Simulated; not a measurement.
Ga2AsP:

```
As Ga P
1.0
     1.96511    1.13456    6.41726
    -1.96511    1.13456    6.41726
     0.00000   -2.26911    6.41726
As Ga P
1 2 1
Direct
  0.87507 0.87507 0.87507
  0.49751 0.49751 0.49751
  0.00244 0.00244 0.00244
  0.37498 0.37498 0.37498
```

The cell comes from a database or a generator and needn't be the stable form of this composition.

Base run:

```yaml
Program: an electronic-structure code
Functional: r2SCAN
Potentials_or_basis: all-electron LAPW, scalar-relativistic
Cutoff: 299 eV
Density_cutoff: 1195 eV
Basis_error_allowed: 0.002 eV/atom
k_mesh: 8 × 8 × 8
Occupations: fermi-dirac, width 0.05 eV
Spin: no spin polarisation
```

Its results: band gap on the k mesh 1.46 eV, direct; pressure 0.1 GPa; largest force 0.017 eV/Å.

The run is repeated on the same cell with these changes: functional from r2SCAN to LDA. What comes out?

Band gap on the k mesh 0.79 eV, direct; pressure -2.5 GPa; largest force 0.008 eV/Å.

r2SCAN gives the wider gap, since meta-GGAs in the generalised Kohn-Sham scheme recover part of the derivative discontinuity.

Not every run made on this cell is shown here.

Wall-clock times with 4 atoms in the input: LDA band structure, 58 s; r2SCAN band structure, 70 s. They ran on 2 threads of Intel Xeon Platinum 8259CL (Skylake/Cascade Lake). The times give a sense of scale, and aren't a controlled comparison. The hosts were shared, so the times are rough. The program was a development build.
